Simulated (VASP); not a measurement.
# Al2Ru (I4/mmm) in VASP: notebook, part 2 of 3

VASP 6.6.1. Earlier steps stand in the parts before.

## 3. Single point, PBE

This run uses another cell than the first one, of 13.71 Å³/atom, 0.978 times its volume.

Input file INCAR:

```
PREC = Accurate ; ENCUT = 520
EDIFF = 1E-7 ; ISMEAR = 0
SIGMA = 0.1 ; LREAL = False
LASPH = True ; NELM = 100
ALGO = Normal ; ISIF = 2
LWAVE = False ; LCHARG = True
GGA = PE ; LELF = True
LVHAR = True ; NBANDS = 17
```

Input file KPOINTS:

```
regular mesh
0
Gamma
  8 8 8
```

Input file POSCAR:

```
Al2Ru
1.0
   -1.5604216200      1.5604216200      4.2218055900
    1.5604216200     -1.5604216200      4.2218055900
    1.5604216200      1.5604216200     -4.2218055900
Al Ru
2 1
Direct
    0.6592021900      0.6592021900      0.0000000000
    0.3407978100      0.3407978100      0.0000000000
    0.0000000000      0.0000000000      0.0000000000
```

Potentials or basis: VASP PAW PBE potentials, release 64 (Al, Ru_pv).

Started as:

```sh
$ cat potpaw_PBE.64/Al/POTCAR potpaw_PBE.64/Ru_pv/POTCAR > POTCAR
$ mpirun -np 1 vasp_std > vasp.out
```

OUTCAR:

```text
PREC = Accurate
   ENCUT = 520
   EDIFF = 1E-7
   ISMEAR = 0
   LREAL = False
   LASPH = True
   NELM = 100
   ISIF = 2
   GGA = PE

 ion  position               nearest neighbor table
   1  0.659  0.659  0.000-   3 2.58   3 2.58   3 2.58   3 2.58   2 2.69   2 2.69   2 2.69   2 2.69
                             2 2.69   3 2.88
   2  0.341  0.341  0.000-   3 2.58   3 2.58   3 2.58   3 2.58   1 2.69   1 2.69   1 2.69   1 2.69
                             1 2.69   3 2.88
   3  0.000  0.000  0.000-   1 2.58   1 2.58   1 2.58   2 2.58   1 2.58   2 2.58   2 2.58   2 2.58
                             1 2.88   2 2.88

  LATTYP: Found a body centered tetragonal cell.
 ALAT       =     3.1208432400
 C/A-ratio  =     2.7055544065

  Lattice vectors:

 A1 = (  -1.5604216200,   1.5604216200,   4.2218055900)
 A2 = (   1.5604216200,  -1.5604216200,   4.2218055900)
 A3 = (   1.5604216200,   1.5604216200,  -4.2218055900)

Analysis of symmetry for initial positions (statically):
=====================================================================
 Subroutine PRICEL returns:
 Original cell was already a primitive cell.

 Routine SETGRP: Setting up the symmetry group for a
 body centered tetragonal supercell.

 Subroutine GETGRP returns: Found 16 space group operations
 (whereof 16 operations were pure point group operations)
 out of a pool of 16 trial point group operations.

The static configuration has the point symmetry D_4h.

Analysis of symmetry for dynamics (positions and initial velocities):
=====================================================================
 Subroutine PRICEL returns:
 Original cell was already a primitive cell.

 Routine SETGRP: Setting up the symmetry group for a
 body centered tetragonal supercell.

 Subroutine GETGRP returns: Found 16 space group operations
 (whereof 16 operations were pure point group operations)
 out of a pool of 16 trial point group operations.

The dynamic configuration has the point symmetry D_4h.

 Subroutine INISYM returns: Found 16 space group operations
 (whereof 16 operations are pure point group operations),
 and found     1 'primitive' translations

----------------------------------------------------------------------------------------

                                     Primitive cell

  volume of cell :      41.1190

  direct lattice vectors                    reciprocal lattice vectors
    -1.560421620  1.560421620  4.221805590     0.000000000  0.320426219  0.118432739
     1.560421620 -1.560421620  4.221805590     0.320426219  0.000000000  0.118432739
     1.560421620  1.560421620 -4.221805590     0.320426219  0.320426219  0.000000000

  length of vectors
     4.763766756  4.763766756  4.763766756     0.341612757  0.341612757  0.453151105

  position of ions in fractional coordinates (direct lattice)
     0.659202190  0.659202190  0.000000000
     0.340797810  0.340797810  0.000000000
     0.000000000  0.000000000  0.000000000

  ion indices of the primitive-cell ions
   primitive index   ion index
                 1           1
                 2           2
                 3           3

----------------------------------------------------------------------------------------
[... 24 lines left out ...]

 Following reciprocal coordinates:
            Coordinates               Weight
  0.000000  0.000000  0.000000      1.000000
  0.125000  0.000000 -0.000000      8.000000
  0.250000  0.000000 -0.000000      8.000000
  0.375000  0.000000  0.000000      8.000000
  0.500000  0.000000 -0.000000      4.000000
  0.125000  0.125000 -0.000000      8.000000
[... 16 lines left out ...]
  0.250000  0.125000  0.125000     16.000000
  0.375000  0.125000  0.125000      8.000000
 [... further k-points ...]
   k-points           NKPTS =     59   k-points in BZ     NKDIM =     59   number of bands    NBANDS=     17
   number of dos      NEDOS =    301   number of ions     NIONS =      3
   total plane-waves  NPLWV =  46656
   dimension x,y,z NGX =    36 NGY =   36 NGZ =   36
   dimension x,y,z NGXF=    72 NGYF=   72 NGZF=   72
   ions per type =               2   1
   NGX,Y,Z   is equivalent  to a cutoff of  12.56, 12.56, 12.56 a.u.
   NGXF,Y,Z  is equivalent  to a cutoff of  25.13, 25.13, 25.13 a.u.
 SYSTEM =  unknown system
   PREC   = accura    normal or accurate (medium, high low for compatibility)
   ISTART =      0    job   : 0-new  1-cont  2-samecut
   ICHARG =      2    charge: 1-file 2-atom 10-const
   ISPIN  =      1    spin polarized calculation?
   LNONCOLLINEAR =      F non collinear calculations
   LSORBIT =      F    spin-orbit coupling
   LASPH  =      T    aspherical Exc in radial PAW
   ENCUT  =  520.0 eV  38.22 Ry    6.18 a.u.   8.86  8.86  8.86*2*pi/ulx,y,z
   NELM   =    100;   NELMIN=  2; NELMDL= -5     # of ELM steps
   EDIFF  = 0.1E-06   stopping-criterion for ELM
   LREAL  =      F    real-space projection
   EDIFFG = 0.1E-05   stopping-criterion for IOM
   NSW    =      0    number of steps for IOM
   IBRION =     -1    ionic relax: 0-MD 1-quasi-New 2-CG
   NFREE  =      0    steps in history (QN), initial steepest desc. (CG)
   ISIF   =      2    stress and relaxation
   ISYM   =      2    0-nonsym 1-usesym 2-fastsym
   POTIM  = 0.5000    time-step for ionic-motion
   TEBEG  =    0.0;   TEEND  =   0.0 temperature during run
   PSTRESS=    0.0 pullay stress
   NELECT =      20.0000    total number of electrons
   NUPDOWN=      -1.0000    fix difference up-down
   EMIN   =  10.00;   EMAX   =-10.00  energy-range for DOS
   EFERMI =   0.00;   METHOD = LEGACY
   ISMEAR =     0;   SIGMA  =   0.10  broadening in eV -4-tet -1-fermi 0-gaus
   EFERMI_NEDOS =   21; number of points for ismear=-14 and -15
   IALGO  =     38    algorithm
   IMIX   =      4    mixing-type and parameters
     AMIX     =   0.40;   BMIX     =  1.00
     AMIX_MAG =   1.60;   BMIX_MAG =  1.00
  volume/ion in A,a.u.               =      13.71        92.49
  Fermi-wavevector in a.u.,A,eV,Ry     =   1.287471  2.432967 22.552766  1.657582
  Thomas-Fermi vector in A             =   2.419483
   LORBIT       =      0    0 simple, 1 ext, 2 COOP (PROOUT), +10 PAW based schemes
   GGA     = PE    functional components
   LHFCALC =     F    Hartree Fock is set to
   AEXX    =    0.0000 exact exchange contribution
   IVDW    =     0    specifies the selected vdW correction
   LEPSILON=     F    determine dielectric tensor
   LRPA    =     F    only Hartree local field effects (RPA)
 non-spin polarized calculation
 Gauss-broadening in eV      SIGMA  =   0.10
  energy-cutoff  :      520.00
  volume of cell :       41.12
 maximum number of plane-waves:      1124
   NGX = 17   NGY = 17   NGZ = 17

 number of electron      19.9999999 magnetization

 Free energy of the ion-electron system (eV)
  ---------------------------------------------------
  ext. energy  EPLUGINS =         0.00000000
  ---------------------------------------------------
  free energy    TOTEN  =       -18.70334167 eV

  energy without entropy =      -18.70178605  energy(sigma->0) =      -18.70256386

 E-fermi :  10.6641     XC(G=0): -11.9214

 val. band max:       10.6635559717   @ k =   0.5000   0.5000   0.1250
 cond. band min:      10.7604352088   @ k =  -0.2500   0.2500   0.0000
 fundamental gap:      0.0968792371
 Fermi energy:        10.6640572764

 k-point     1 :       0.0000    0.0000    0.0000
  band No.  band energies     occupation
      1     -32.0083      2.00000
      2     -32.0083      2.00000
      3     -31.9323      2.00000
      4      -0.3041      2.00000
      5       5.2028      2.00000
      6       6.8299      2.00000
[... 457 lines left out ...]
      4       4.1648      2.00000
      5       4.3830      2.00000
      6       6.3800      2.00000
[... 9 lines left out ...]
     16      18.5957      0.00000
     17      19.1922      0.00000

 [... further k-points ...]

------------------------ aborting loop because EDIFF is reached ----------------------------------------

  FORCE on cell =-STRESS in cart. coord.  units (eV):
  Direction    XX          YY          ZZ          XY          YZ          ZX
  --------------------------------------------------------------------------------------
  -------------------------------------------------------------------------------------
  Total        1.0953432      1.0953432      0.8388874      0.0000000     -0.0000000     -0.0000000
  in kB       42.6794363     42.6794363     32.6867794      0.0000000     -0.0000000     -0.0000000
  external PRESSURE =      39.3485506 kB  Pullay stress =       0.0000000 kB

 VOLUME and BASIS-vectors are now :
 -----------------------------------------------------------------------------
  energy-cutoff  :      520.00
  volume of cell :       41.12
      direct lattice vectors                 reciprocal lattice vectors
    -1.560421620  1.560421620  4.221805590     0.000000000  0.320426219  0.118432739
     1.560421620 -1.560421620  4.221805590     0.320426219  0.000000000  0.118432739
     1.560421620  1.560421620 -4.221805590     0.320426219  0.320426219  0.000000000

 POSITION                                       TOTAL-FORCE (eV/Angst)
 -----------------------------------------------------------------------------------
      0.00000      0.00000      5.56605        -0.000000     -0.000000      0.039827
      0.00000      0.00000      2.87756         0.000000      0.000000     -0.039827
      0.00000      0.00000      0.00000        -0.000000     -0.000000      0.000000
 -----------------------------------------------------------------------------------
    total drift:                                0.000000     -0.000000      0.000000

  FREE ENERGIE OF THE ION-ELECTRON SYSTEM (eV)
  ---------------------------------------------------
  free  energy   TOTEN  =       -18.7033416658 eV

  energy  without entropy=      -18.7017860541  energy(sigma->0) =      -18.70256386
```

OSZICAR:

```text
N       E                     dE             d eps       ncg     rms          rms(c)
DAV:   1     0.115796995616E+03    0.11580E+03   -0.10556E+04  2086   0.108E+03
DAV:   2    -0.171773930003E+02   -0.13297E+03   -0.12915E+03  2290   0.282E+02
DAV:   3    -0.195377504871E+02   -0.23604E+01   -0.23467E+01  2511   0.383E+01
DAV:   4    -0.195584373225E+02   -0.20687E-01   -0.20677E-01  2395   0.359E+00
DAV:   5    -0.195588597080E+02   -0.42239E-03   -0.42237E-03  2603   0.492E-01    0.128E+01
DAV:   6    -0.190412170421E+02    0.51764E+00   -0.60440E+00  2084   0.207E+01    0.367E+00
DAV:   7    -0.187540664669E+02    0.28715E+00   -0.14493E+00  2087   0.100E+01    0.274E+00
DAV:   8    -0.187061392225E+02    0.47927E-01   -0.10319E-01  2259   0.296E+00    0.494E-01
DAV:   9    -0.187035001808E+02    0.26390E-02   -0.35377E-03  2449   0.372E-01    0.228E-01
DAV:  10    -0.187033681816E+02    0.13200E-03   -0.72038E-04  2289   0.227E-01    0.539E-02
DAV:  11    -0.187033436505E+02    0.24531E-04   -0.16843E-04  2274   0.117E-01    0.393E-02
DAV:  12    -0.187033419301E+02    0.17204E-05   -0.11748E-05  2783   0.307E-02    0.531E-03
DAV:  13    -0.187033417360E+02    0.19406E-06   -0.24641E-07  2291   0.372E-03    0.202E-03
DAV:  14    -0.187033416658E+02    0.70259E-07   -0.84888E-08  1224   0.242E-03
   1 F= -.18703342E+02 E0= -.18702564E+02  d E =-.155561E-02
```

stdout:

```text
POSCAR found type information on POSCAR AlRu
 POSCAR found :  2 types and       3 ions
 scaLAPACK will be used
 LDA part: xc-table for (Slater+PW92), standard interpolation
 POSCAR, INCAR and KPOINTS ok, starting setup
 FFT: planning ... GRIDC
 FFT: planning ... GRID_SOFT
 FFT: planning ... GRID
 WAVECAR not read
 entering main loop
```

Wall time 29 s (1 thread of Intel Xeon 6975P-C (Granite Rapids), shared host); peak memory 0.21 GiB.

Results:

* Free energy: -18.7033 eV
* Pressure: 3.9 GPa
* Largest force: 0.040 eV/Å
* Band gap on the k mesh: none (metal or under the smearing width)

Forces on the atoms (eV/Å):
```
Al   0.000  0.000  0.040
Al   0.000  0.000 -0.040
Ru   0.000  0.000  0.000
```

(Part 2 of 3 ends here.)
